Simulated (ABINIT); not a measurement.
# MoPt (P-6m2) in ABINIT: settings compared

The runs below take MoPt through relaxation of cell and atoms, with PBEsol, RPBE, BLYP, AM05, revPBE.

Program: ABINIT 10.8.3 (patched build). These are calculated values, not measurements. Logs are shortened: lines on timing, memory, paths and dates and some standing lists are left out, and cuts for length are marked. The log counts tension as positive stress, the text compression.

### 1 Starting point

It takes space group P-6m2 (No. 187, hexagonal). The conventional cell has a = 2.821 Å, b = 2.821 Å, c = 4.527 Å, α = 90.00°, β = 90.00°, γ = 120.00°. Pt (site symmetry -6m2) has 6 Mo at 2.79 Å and 6 Pt at 2.82 Å as nearest neighbours. Around Mo (site symmetry -6m2) lie 6 Pt at 2.79 Å and 6 Mo at 2.82 Å.

The cell comes from a database or a generator and needn't be the stable form of this composition.

### 2 Relaxation of cell and atoms, PBEsol

run.abi

```
# Pseudopotentials
pp_dirpath "./"
pseudos "Pt.GGA_PBE-JTH.xml, Mo.GGA_PBE-JTH.xml"

# Structure
acell 5.3318145023 5.3318145022 8.5549564621
rprim
     1.0000000000     0.0000000000     0.0000000000
    -0.5000000000     0.8660254038     0.0000000000
     0.0000000000     0.0000000000     1.0000000000
ntypat 2
znucl 78 42
natom 2
typat 1 2
xred
     0.3333333333     0.6666666667     0.5000000000
     0.6666666667     0.3333333333     0.0000000000
chkprim 0
chksymtnons 0
tolsym 1.0e-6

# Plane-wave basis
ecut 517.016339 eV
pawecutdg 38.0
pawxcdev 0
pawovlp -1

# k points
kptopt 1
ngkpt 11 11 6
nshiftk 1
shiftk 0.0 0.0 0.0

# Exchange and correlation
ixc -116133

# Bands and occupations
nband 16
occopt 3
tsmear 0.05 eV

# SCF cycle
nstep 100
tolvrs 1.0e-9

# Output
iomode 3
prtwf 0
prtden 0
prteig 0
prtebands 0
enunit 2

# Relaxation
ionmov 2
ntime 60
tolmxf 5.0e-5
optcell 2
dilatmx 1.08
ecutsm 0.5
```

Potentials or basis: JTH PAW PBE v2.0.

Launch:

```sh
$ abinit run.abi > log 2>&1
```

run.abo:

```text
.Version 10.8.3 of ABINIT
 Symmetries : space group P-6 m 2 (#187); Bravais hP (primitive hexag.)
================================================================================
 Values of the parameters that define the memory need of the present run
     intxc =       0    ionmov =       2      iscf =      17    lmnmax =      18
     lnmax =       6     mgfft =      40  mpssoang =       3    mqgrid =    3001
     natom =       2  nloc_mem =       2    nspden =       1   nspinor =       1
    nsppol =       1      nsym =      12    n1xccc =       1    ntypat =       2
    occopt =       3   xclevel =       2
       mpw =        1063          nfft =       23040          nkpt =          64
 PAW method is used; the additional fine FFT grid is defined by:
   mgfftf=        54    nfftf =     55296
================================================================================
================================================================================

--------------------------------------------------------------------------------
------------- Echo of variables that govern the present computation ------------
--------------------------------------------------------------------------------
 -outvars: echo values of preprocessed input variables --------
            acell      5.3318145023E+00  5.3318145022E+00  8.5549564621E+00 Bohr
              amu      1.95080000E+02  9.59400000E+01
          chkprim           0
      chksymtnons           0
          dilatmx      1.08000000E+00
             ecut      1.90000000E+01 Hartree
           ecutsm      5.00000000E-01 Hartree
           enunit           2
           ionmov           2
                       outvar_i_n : Printing only first  50 k-points.
              ixc     -116133
                       outvar_i_n : Printing only first  50 k-points.
         kptrlatt       11    0    0      0   11    0      0    0    6
          kptrlen      5.13297388E+01
            natom           2
            nband          16
            ngfft          24      24      40
          ngfftdg          32      32      54
             nkpt          64
            nstep         100
             nsym          12
            ntime          60
           ntypat           2
                       prtocc : prtvol=0, do not print more k-points.
           occopt           3
          optcell           2
        pawecutdg      3.80000000E+01 Hartree
          pawovlp     -1.0000000000E+00
         pawxcdev           0
           prtden           0
        prtebands           0
           prteig           0
            prtwf           0
            rprim      1.0000000000E+00  0.0000000000E+00  0.0000000000E+00
                      -5.0000000000E-01  8.6602540380E-01  0.0000000000E+00
                       0.0000000000E+00  0.0000000000E+00  1.0000000000E+00
          spgroup         187
           tolsym      1.00000000E-06
           tolvrs      1.00000000E-09
           tsmear      1.83746611E-03 Hartree
            typat      1  2
           useylm           1
                       outvars : Printing only first  50 k-points.
           xangst     -1.2343451967E-10  1.6289791923E+00  2.2635439985E+00
                       1.4107373626E+00  8.1448959621E-01  0.0000000000E+00
            xcart     -2.3325743666E-10  3.0783245383E+00  4.2774782310E+00
                       2.6659072509E+00  1.5391622692E+00  0.0000000000E+00
             xred      3.3333333330E-01  6.6666666670E-01  5.0000000000E-01
                       6.6666666663E-01  3.3333333337E-01  0.0000000000E+00
            znucl       78.00000   42.00000

================================================================================

 chkinp: Checking input parameters for consistency.

================================================================================
== DATASET  1 ==================================================================

--- !DatasetInfo
iteration_state: {dtset: 1, }
dimensions: {natom: 2, nkpt: 64, mband: 16, nsppol: 1, nspinor: 1, nspden: 1, mpw: 1063, }
cutoff_energies: {ecut:  19.0, pawecutdg:  38.0, }
electrons: {nelect:   2.40000000E+01, charge:   0.00000000E+00, occopt:   3.00000000E+00, tsmear:   1.83746611E-03, }
meta: {optdriver: 0, ionmov: 2, optcell: 2, iscf: 17, paral_kgb: 0, }
...

 Real(R)+Recip(G) space primitive vectors, cartesian coordinates (Bohr,Bohr^-1):
 R(1)=  5.3318145  0.0000000  0.0000000  G(1)=  0.1875534  0.1082840  0.0000000
 R(2)= -2.6659073  4.6174868  0.0000000  G(2)=  0.0000000  0.2165680  0.0000000
 R(3)=  0.0000000  0.0000000  8.5549565  G(3)=  0.0000000  0.0000000  0.1168913
[... 21 lines left out ...]

- pspini: atom type   2  psp file is ./Mo.GGA_PBE-JTH.xml
 Pseudopotential format is: paw10
 basis_size (lnmax)=  6 (lmn_size= 18), orbitals=   0   0   1   1   2   2
 Spheres core radius: rc_sph= 2.20740211
 Shapefunction is SIN type: shapef(r)=[sin(pi*r/rshp)/(pi*r/rshp)]**2
 Radius for shape functions =  1.91008465
 Compensation charge density is not taken into account in XC energy/potential

   1.43039581E+03                                ecore*ucvol(ha*bohr**3)
--------------------------------------------------------------------------------

================================================================================

=== [ionmov= 2] Broyden-Fletcher-Goldfarb-Shanno method (forces)
================================================================================

--- Iteration: ( 1/60) Internal Cycle: (1/1)
--------------------------------------------------------------------------------

---SELF-CONSISTENT-FIELD CONVERGENCE--------------------------------------------
[... 502 lines left out ...]
 Difference of energy with previous step (new-old):
           Absolute (Ha)=-2.15251E-06
           Relative     =-2.24396E-08

 At Broyd/MD step   5, gradients are converged :
  max grad (force/stress) = 1.2227E-05 < tolmxf= 5.0000E-05 ha/bohr (free atoms)

================================================================================

 ----iterations are completed or convergence reached----

 Mean square residual over all n,k,spin=   36.809E-11; max=  35.896E-08
 reduced coordinates (array xred) for    2 atoms
       0.333333333300      0.666666666700      0.500000000000
       0.666666666633      0.333333333367      0.000000000000
 rms dE/dt=  3.2978E-28; max dE/dt=  5.3853E-28; dE/dt below (all hartree)
    1       0.000000000000      0.000000000000      0.000000000000
    2       0.000000000000     -0.000000000000      0.000000000000

 cartesian coordinates (angstrom) at end:
    1     -0.00000000012171     1.60625189125336     2.24251155803905
    2      1.39105494250334     0.80312594566684     0.00000000000000

 cartesian forces (hartree/bohr) at end:
    1      0.00000000000000    -0.00000000000000    -0.00000000000000
    2     -0.00000000000000     0.00000000000000    -0.00000000000000
 frms,max,avg= 4.5168301E-29 5.9139188E-29   0.000E+00  0.000E+00  0.000E+00 h/b

 cartesian forces (eV/Angstrom) at end:
    1      0.00000000000000    -0.00000000000000    -0.00000000000000
    2     -0.00000000000000     0.00000000000000    -0.00000000000000
 frms,max,avg= 2.3226474E-27 3.0410593E-27   0.000E+00  0.000E+00  0.000E+00 e/A
 length scales=  5.257425735336  5.257425735309  8.475465357753 bohr
              =  2.782109885268  2.782109885253  4.485023116078 angstroms
 Fermi (or HOMO) energy (hartree) =   0.43896   Average Vxc (hartree)=  -0.46887
 Eigenvalues (hartree) for nkpt=  64  k points:
 kpt#   1, nband= 16, wtk=  0.00138, kpt=  0.0000  0.0000  0.0000 (reduced coord)
  -1.80602   -0.85855   -0.82880   -0.82880    0.08567    0.19540    0.29386    0.29386
   0.34229    0.34886    0.34886    0.41139    0.41139    0.44644    0.52028    0.52028
      occupation numbers for kpt#   1
   2.00000    2.00000    2.00000    2.00000    2.00000    2.00000    2.00000    2.00000
   2.00000    2.00000    2.00000    2.00000    2.00000    0.03355    0.00000    0.00000
 prteigrs : prtvol=0 or 1, do not print more k-points.

 Fermi (or HOMO) energy (eV) =  11.94471   Average Vxc (eV)= -12.75853
 Eigenvalues (   eV  ) for nkpt=  64  k points:
 kpt#   1, nband= 16, wtk=  0.00138, kpt=  0.0000  0.0000  0.0000 (reduced coord)
 -49.14440  -23.36227  -22.55289  -22.55289    2.33112    5.31719    7.99629    7.99629
   9.31417    9.49293    9.49293   11.19439   11.19439   12.14826   14.15747   14.15747
 prteigrs : prtvol=0 or 1, do not print more k-points.

--- !EnergyTerms
iteration_state     : {dtset: 1, itime: 5, icycle: 1, }
comment             : Components of total free energy in Hartree
kinetic             :  1.75459774179835E+01
hartree             :  1.31054156373004E+01
xc                  : -6.74847987381801E+00
Ewald energy        : -9.01414095765883E+01
psp_core            :  7.05043235202942E+00
local_psp           : -4.78713890484108E+01
PAW spherical_terms :  1.11354399537460E+01
internal            : -9.59240131377577E+01
'-kT*entropy'       : -3.84125792103855E-04
total_energy        : -9.59243972635498E+01
total_energy_eV     : -2.61023582435138E+03
...

--- !EnergyTermsDC
iteration_state     : {dtset: 1, itime: 5, icycle: 1, }
comment             : '"Double-counting" decomposition of free energy'
band_energy         : -3.90145488010261E+00
Ewald energy        : -9.01414095765883E+01
psp_core            :  7.05043235202942E+00
xc_dc               : -1.14434838725018E+01
PAW spherical_terms :  2.51189250652930E+00
internal            : -9.59240234706340E+01
'-kT*entropy'       : -3.84125792103855E-04
total_energy_dc     : -9.59244075964261E+01
total_energy_dc_eV  : -2.61023610552326E+03
...

--- !EnergyTermsWithPAWCore
iteration_state     : {dtset: 1, itime: 5, icycle: 1, }
comment             : 'Components of total free energy, including PAW core contributions'
Total energy        : -2.24555604395272E+04
Total energy DC     : -2.24555604498601E+04
Total energy (eV)   : -6.11046928489946E+05
Total energy DC (eV): -6.11046928771118E+05
...

 Cartesian components of stress tensor (hartree/bohr^3)
  sigma(1 1)= -1.09619455E-07  sigma(3 2)=  0.00000000E+00
  sigma(2 2)= -1.09619401E-07  sigma(3 1)=  0.00000000E+00
  sigma(3 3)= -1.22266587E-07  sigma(2 1)= -3.76302887E-13

-Cartesian components of stress tensor (GPa)         [Pressure=  3.3491E-03 GPa]
- sigma(1 1)= -3.22511572E-03  sigma(3 2)=  0.00000000E+00
- sigma(2 2)= -3.22511411E-03  sigma(3 1)=  0.00000000E+00
- sigma(3 3)= -3.59720719E-03  sigma(2 1)= -1.10712132E-08

== END DATASET(S) ==============================================================
================================================================================

 -outvars: echo values of variables after computation  --------
            acell      5.2574257353E+00  5.2574257353E+00  8.4754653578E+00 Bohr
           etotal     -9.5924407596E+01
            fcart      5.1216039155E-29 -5.9139187987E-29 -0.0000000000E+00
                      -5.1216039155E-29  5.9139187987E-29 -0.0000000000E+00
            rprim      1.0000000000E+00  0.0000000000E+00  0.0000000000E+00
                      -4.9999999999E-01  8.6602540379E-01  0.0000000000E+00
                       0.0000000000E+00  0.0000000000E+00  1.0000000000E+00
           strten     -1.0961945533E-07 -1.0961940065E-07 -1.2226658729E-07
                       0.0000000000E+00  0.0000000000E+00 -3.7630288720E-13
           xangst     -1.2171240107E-10  1.6062518913E+00  2.2425115580E+00
                       1.3910549425E+00  8.0312594567E-01  0.0000000000E+00
             xred      3.3333333330E-01  6.6666666670E-01  5.0000000000E-01
                       6.6666666663E-01  3.3333333337E-01  0.0000000000E+00
 Calculation completed.
```

Wall time 3 min (1 thread of Arm Neoverse V2, shared host); peak memory 0.14 GiB.

Results:

- Free energy: -2610.2361 eV
- Relaxed volume: 15.03 Å³/atom
- Relaxed cell: a = 2.782 Å, b = 2.782 Å, c = 4.485 Å, α = 90.00°, β = 90.00°, γ = 120.00°
- Space group after relaxing (to 0.05 Å): P-6m2 (No. 187)
- Energy gained by relaxing: 18.8 meV/atom
- Ionic steps: 5
- Pressure after relaxing: 0.0 GPa
- Band gap on the k mesh: none (metal or under the smearing width)
- Valence electrons inside the program's atomic spheres: Pt 8.73; Mo 11.27

Step by step:
```csv
step,energy change (eV),largest force (eV/Å),pressure (GPa),volume (Å³)
1,0.0000,0.0000,-10.06,31.21
2,-0.0362,0.0000,-1.83,30.26
3,-0.0374,0.0000,0.13,30.05
4,-0.0375,0.0000,0.08,30.06
5,-0.0376,0.0000,0.00,30.06
```

Final structure:
```yaml
crystal:
  lattice:
    - [2.78211, 0.00000, 0.00000]
    - [-1.39105, 2.40938, 0.00000]
    - [0.00000, 0.00000, 4.48502]
  atoms:
    - { symbol: Pt, position: [0.33333, 0.66667, 0.50000] }
    - { symbol: Mo, position: [0.66667, 0.33333, 0.00000] }
```

Caveat: the PAW data sets were made with another functional, which shifts forces and pressure a little.

### 3 Relaxation of cell and atoms, RPBE

Changes to run.abi since step 2:

```diff
@@ -34,3 +34,3 @@
 # Exchange and correlation
-ixc -116133
+ixc 15
```

Potentials or basis: JTH PAW PBE v2.0.

Launch:

```sh
$ abinit run.abi > log 2>&1
```

Wall time 3 min (1 thread of Arm Neoverse V2, shared host); peak memory 0.14 GiB.

It converged, with:

| Quantity | Value |
| --- | --- |
| Free energy | -2605.3030 eV |
| Relaxed volume | 15.73 Å³/atom |
| Relaxed cell | a = 2.825 Å, b = 2.825 Å, c = 4.551 Å, α = 90.00°, β = 90.00°, γ = 120.00° |
| Space group after relaxing (to 0.05 Å) | P-6m2 (No. 187) |
| Energy gained by relaxing | 1.0 meV/atom |
| Ionic steps | 6 |
| Pressure after relaxing | 0.0 GPa |
| Band gap on the k mesh | none (metal or under the smearing width) |
| Valence electrons inside the program's atomic spheres | Pt 8.65; Mo 11.22 |

Step by step:
```tsv
step	energy change (eV)	largest force (eV/Å)	pressure (GPa)	volume (Å³)
1	0.0000	0.0000	2.05	31.21
2	-0.0017	0.0000	0.41	31.41
3	-0.0019	0.0000	-0.06	31.46
4	-0.0019	0.0000	-0.10	31.47
5	-0.0019	0.0000	-0.04	31.46
6	-0.0019	0.0000	-0.01	31.45
```

Final structure:
```
Pt Mo
1.0
     2.82492    0.00000    0.00000
    -1.41246    2.44645    0.00000
     0.00000    0.00000    4.55126
Pt Mo
1 1
Cartesian
  0.0000 1.6310 2.2756
  1.4125 0.8155 0.0000
```

Levels at points of the mesh, in eV from the Fermi level:
```csv
k point,band 9,band 10,band 11,band 12,band 13,band 14,band 15,band 16
"(0.00, 0.00, 0.00)",-2.47,-2.32,-2.32,-0.68,-0.68,0.26,2.08,2.08
"(0.00, 0.00, 0.50)",-3.81,-2.60,-2.60,-2.05,0.05,0.05,1.99,1.99
```

Caveat: the PAW data sets were made with another functional, which shifts forces and pressure a little.

### 4 Relaxation of cell and atoms, BLYP

Changes to run.abi since step 3:

```diff
@@ -34,3 +34,3 @@
 # Exchange and correlation
-ixc 15
+ixc -106131
```

Launch:

```sh
$ abinit run.abi > log 2>&1
```

Run time: 3.2 min. Hardware: 1 thread of Arm Neoverse V2, shared host; peak memory 0.14 GiB.

Results (log left out):

```
Free energy                                           : -2604.8895 eV
Relaxed volume                                        : 16.29 Å³/atom
Relaxed cell                                          : a = 2.861 Å, b = 2.861 Å, c = 4.596 Å, α = 90.00°, β = 90.00°, γ = 120.00°
Space group after relaxing (to 0.05 Å)                : P-6m2 (No. 187)
Energy gained by relaxing                             : 22.6 meV/atom
Ionic steps                                           : 6
Pressure after relaxing                               : 0.0 GPa
Band gap on the k mesh                                : none (metal or under the smearing width)
Valence electrons inside the program's atomic spheres : Pt 8.64; Mo 11.23
```

The path:
```tsv
step	energy change (eV)	largest force (eV/Å)	pressure (GPa)	volume (Å³)
1	0.0000	0.0000	10.96	31.21
2	-0.0429	0.0000	2.28	32.27
3	-0.0451	0.0000	0.16	32.56
4	-0.0451	0.0000	0.00	32.58
5	-0.0451	0.0000	0.00	32.59
6	-0.0451	0.0000	0.00	32.59
```

Final structure:
```xyz
2
Lattice="2.8612 0.0000 0.0000 -1.4306 2.4779 0.0000 0.0000 0.0000 4.5962" Properties=species:S:1:pos:R:3 pbc="T T T"
Pt    0.0000    1.6519    2.2981
Mo    1.4306    0.8260    0.0000
```

Levels at points of the mesh, in eV from the Fermi level:
```tsv
k point	band 9	band 10	band 11	band 12	band 13	band 14	band 15	band 16
(0.00, 0.00, 0.00)	-2.35	-2.27	-2.27	-0.67	-0.67	0.57	1.93	1.93
(0.00, 0.00, 0.50)	-3.63	-2.52	-2.52	-1.86	0.01	0.01	1.84	1.84
```

Caveat: the PAW data sets were made with another functional, which shifts forces and pressure a little. The run has no spin-orbit coupling, so splittings on Pt are missing.

### 5 Relaxation of cell and atoms, AM05

Changes to run.abi since step 4:

```diff
@@ -34,3 +34,3 @@
 # Exchange and correlation
-ixc -106131
+ixc -120135
```

Launch:

```sh
$ abinit run.abi > log 2>&1
```

It took 3.1 min on 1 thread of Arm Neoverse V2, shared host; peak memory 0.14 GiB.

Results (log left out):

```yaml
Free_energy: -2609.4731 eV
Relaxed_volume: 14.93 Å³/atom
Relaxed_cell: a = 2.776 Å, b = 2.776 Å, c = 4.476 Å, α = 90.00°, β = 90.00°, γ = 120.00°
Space_group_after_relaxing_to_0.05_Å: P-6m2 (No. 187)
Energy_gained_by_relaxing: 25.8 meV/atom
Ionic_steps: 5
Pressure_after_relaxing: 0.0 GPa
Band_gap_on_the_k_mesh: none (metal or under the smearing width)
Valence_electrons_inside_the_program's_atomic_spheres: Pt 8.75; Mo 11.29
```

Step by step:
```csv
step,energy change (eV),largest force (eV/Å),pressure (GPa),volume (Å³)
1,0.0000,0.0000,-11.74,31.21
2,-0.0496,0.0000,-2.24,30.10
3,-0.0515,0.0000,0.19,29.85
4,-0.0516,0.0000,0.08,29.86
5,-0.0517,0.0000,0.00,29.87
```

Final structure:
```
CELL_PARAMETERS angstrom
2.77569 0.00000 0.00000
-1.38785 2.40382 0.00000
0.00000 0.00000 4.47636
ATOMIC_POSITIONS crystal
Pt 0.33333 0.66667 0.50000
Mo 0.66667 0.33333 0.00000
```

Levels at points of the mesh, in eV from the Fermi level:
```tsv
k point	band 8	band 9	band 10	band 11	band 12	band 13	band 14	band 15	band 16
(0.00, 0.00, 0.00)	-3.98	-2.65	-2.46	-2.46	-0.75	-0.75	0.17	2.23	2.23
(0.00, 0.00, 0.50)	-4.12	-4.12	-2.78	-2.78	-2.27	0.06	0.06	2.15	2.15
```

Caveat: the PAW data sets were made with another functional, which shifts forces and pressure a little.

(Continued in part 2 of 2.)
